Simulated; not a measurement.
## Varying the input for LiCu$_{2}$P$_{2}$

All trials start from this input:

```yaml
crystal:
  lattice:
    - [-1.9435, 1.9435, 4.775]
    - [1.9435, -1.9435, 4.775]
    - [1.9435, 1.9435, -4.775]
  atoms:
    - { symbol: Li, position: [0.0, 0.0, 0.0] }
    - { symbol: Cu, position: [0.75, 0.25, 0.5] }
    - { symbol: Cu, position: [0.25, 0.75, 0.5] }
    - { symbol: P, position: [0.388, 0.388, 0.0] }
    - { symbol: P, position: [0.612, 0.612, 0.0] }
basis:
  ecutwfc: 420
kpoints:
  mp_grid: { grid: [6, 6, 6] }
hamiltonian:
  xc: pbe
scf:
  occupations: { method: gaussian, width: 0.1 }
output:
  forces: true
  stress: true
  eigenvalues: true
```

Command:

```bash
dft run input.yaml --threads 1 --pin off --max-ram 1331MiB --backend cpu --events-out ev --progress --plain --runs-dir out
```

The run converges in 7 SCF iterations on 30 irreducible k-points: pressure 0.11 GPa, largest force 0.320 eV/Å, no gap.

These settings were drawn at random to show what each does; none of the numbers is a converged property of the crystal. Each trial's input is given as a difference from the reference's; energies are extrapolated to zero smearing where there is one, and pressure is positive in compression.

Question: Trial 1 (origin moved):

```diff
 crystal:
   atoms:
-    - { symbol: Li, position: [0.0, 0.0, 0.0] }
-    - { symbol: Cu, position: [0.75, 0.25, 0.5] }
-    - { symbol: Cu, position: [0.25, 0.75, 0.5] }
-    - { symbol: P, position: [0.388, 0.388, 0.0] }
-    - { symbol: P, position: [0.612, 0.612, 0.0] }
+    - { symbol: Li, position: [0.572, 0.069, 0.029] }
+    - { symbol: Cu, position: [1.322, 0.319, 0.529] }
+    - { symbol: Cu, position: [0.822, 0.819, 0.529] }
+    - { symbol: P, position: [0.96, 0.457, 0.029] }
+    - { symbol: P, position: [1.184, 0.681, 0.029] }
 basis:
-  ecutwfc: 420
+  ecutrho_ratio: 3
 hamiltonian:
-  xc: pbe
+  xc: blyp
 scf:
+  n_extra_bands: 3
+  convergence: { dr2_threshold: "1e-11 eV" }
```

What does the program give?

Answer: The run converges in 11 SCF iterations on 30 irreducible k-points: pressure 5.63 GPa, largest force 0.139 eV/Å, no gap. It warns that the density cutoff lies under the recommended one. Forces of BLYP on these PAW sets can be off by 10 %.

Question: Trial 2:

```diff
 basis:
+  xc_grid: 4
 kpoints:
-  mp_grid: { grid: [6, 6, 6] }
+  mp_grid: { kspacing: 0.66 }
 scf:
+  convergence: { dr2_threshold: "1e-5 eV" }
```

How does this run end?

Answer: The run converges in 6 SCF iterations on 13 irreducible k-points: energy 4.30 meV per atom above the reference, pressure 0.62 GPa, largest force 0.256 eV/Å, no gap. It warns that the SCF threshold is loose for the forces; that the SCF threshold is loose for the stress.

Question: Trial 3:

```diff
 kpoints:
-  mp_grid: { grid: [6, 6, 6] }
+  mp_grid: { grid: [2, 2, 2] }
 scf:
-  occupations: { method: gaussian, width: 0.1 }
+  occupations: { method: fixed }
+  mixing: { algorithm: msr1, beta_mag: 0.5 }
+  max_iter: 86
```

What does the program give?

Answer: The program refuses the input:

```text
  1. inconsistent input (scf.mixing.beta_mag): the run has no spin degree of freedom (magnetization.spin_polarized and magnetization.noncollinear are both off), so there is no magnetisation for it to act on; drop it or enable one of them
  2. inconsistent input (scf.mixing.beta_mag, scf.mixing.algorithm): beta_mag is inert under algorithm: msr1 — the magnetisation block is damped at the arm's one predicted greed (no Stoner window to cap); drop beta_mag, or drop the algorithm (auto …
```

Next try, with these keys changed back:

```diff
 scf:
-  mixing: { algorithm: msr1, beta_mag: 0.5 }
```

The program refuses the input:

```text
Error: inconsistent input (scf.occupations.method, magnetization): a σ = 0 step fill (method: fixed, or a smearing width below the step floor) cannot realise an odd electron count (51) without a locked total moment — the per-k integer fill puts the same N_el/2 bands in each spin channel …
```

Next try, with these keys changed back:

```diff
 scf:
-  occupations: { method: fixed }
+  occupations: { method: gaussian, width: 0.1 }
```

The run converges in 8 SCF iterations on 4 irreducible k-points: energy 235 meV per atom above the reference, pressure 1.34 GPa, largest force 0.806 eV/Å, no gap.

Question: Trial 4:

```diff
 crystal:
   atoms:
-    - { symbol: Li, position: [0.0, 0.0, 0.0] }
-    - { symbol: Cu, position: [0.75, 0.25, 0.5] }
-    - { symbol: Cu, position: [0.25, 0.75, 0.5] }
-    - { symbol: P, position: [0.388, 0.388, 0.0] }
-    - { symbol: P, position: [0.612, 0.612, 0.0] }
+    - { symbol: Li, position: [0.429, 0.869, 0.068] }
+    - { symbol: Cu, position: [1.179, 1.119, 0.568] }
+    - { symbol: Cu, position: [0.679, 1.619, 0.568] }
+    - { symbol: P, position: [0.817, 1.257, 0.068] }
+    - { symbol: P, position: [1.041, 1.481, 0.068] }
 basis:
-  ecutwfc: 420
+  ecutwfc: 340
 hamiltonian:
-  xc: pbe
+  xc: pbesol
+  dispersion: none
 scf:
+  max_iter: 57
+magnetization:
+  magnetic_field: [0, 0, 5]
```

What happens?

Answer: The program refuses the input:

```text
Error: inconsistent input (magnetization.spin_polarized): false but per-atom `spin:`, `per_species`, `initial_magnetization`, `magnetic_field`, or `spin_locking` is set
```

Next try, with these keys changed back:

```diff
-magnetization:
-  magnetic_field: [0, 0, 5]
```

The run converges in 7 SCF iterations on 30 irreducible k-points: pressure -3.77 GPa, largest force 0.536 eV/Å, no gap. It warns that the cutoff lies under the recommended one, 420 eV for these potentials.

Question: Trial 5:

```diff
 kpoints:
-  mp_grid: { grid: [6, 6, 6] }
+  mp_grid: { grid: [4, 4, 4] }
 hamiltonian:
+  hubbard: { sites: [{ species: Cu, l: d, u_eff: 3.2 }] }
 scf:
+  mixing: { beta: 0.79, globalisation: backtrack }
+  initial_density: { chi_scale: 0, normalization: atom }
+  max_iter: 59
+relaxation: {}
```

What does the program give?

Answer: The program refuses the input:

```text
Error: YAML parse error: error: line 28 column 1: unknown field `relaxation`, expected one of crystal, accuracy, basis, kpoints, hamiltonian, magnetization, projection, total_charge, correlation, batch, efield, external_charges, scf, relax, neb, saddle, md, ramp, phonons, dielectric, real_time …
```

Next try, without the unknown key:

```diff
-relaxation: {}
```

The run converges in 11 SCF iterations on 13 irreducible k-points: pressure 1.60 GPa, largest force 0.077 eV/Å, no gap. It warns that the count of filled bands differs between k-points. Under a U the state reached may not be the lowest.

Question: Trial 6 (origin moved):

```diff
 crystal:
   atoms:
-    - { symbol: Li, position: [0.0, 0.0, 0.0] }
-    - { symbol: Cu, position: [0.75, 0.25, 0.5] }
-    - { symbol: Cu, position: [0.25, 0.75, 0.5] }
-    - { symbol: P, position: [0.388, 0.388, 0.0] }
-    - { symbol: P, position: [0.612, 0.612, 0.0] }
+    - { symbol: Li, position: [0.39, 0.313, 0.514] }
+    - { symbol: Cu, position: [1.14, 0.563, 1.014] }
+    - { symbol: Cu, position: [0.64, 1.063, 1.014] }
+    - { symbol: P, position: [0.778, 0.701, 0.514] }
+    - { symbol: P, position: [1.002, 0.925, 0.514] }
 basis:
-  ecutwfc: 420
+  ecutwfc: 470
 kpoints:
-  mp_grid: { grid: [6, 6, 6] }
+  mp_grid: { grid: [4, 4, 4] }
 hamiltonian:
+  dispersion: d3bjatm
 scf:
-  occupations: { method: gaussian, width: 0.1 }
+  occupations: { method: fermi_dirac, width: "100 K" }
+  max_iter: 100
 output:
+  dos: {}
```

What does the program give?

Answer: The run converges in 7 SCF iterations on 13 irreducible k-points: pressure -3.31 GPa, largest force 0.240 eV/Å, no gap.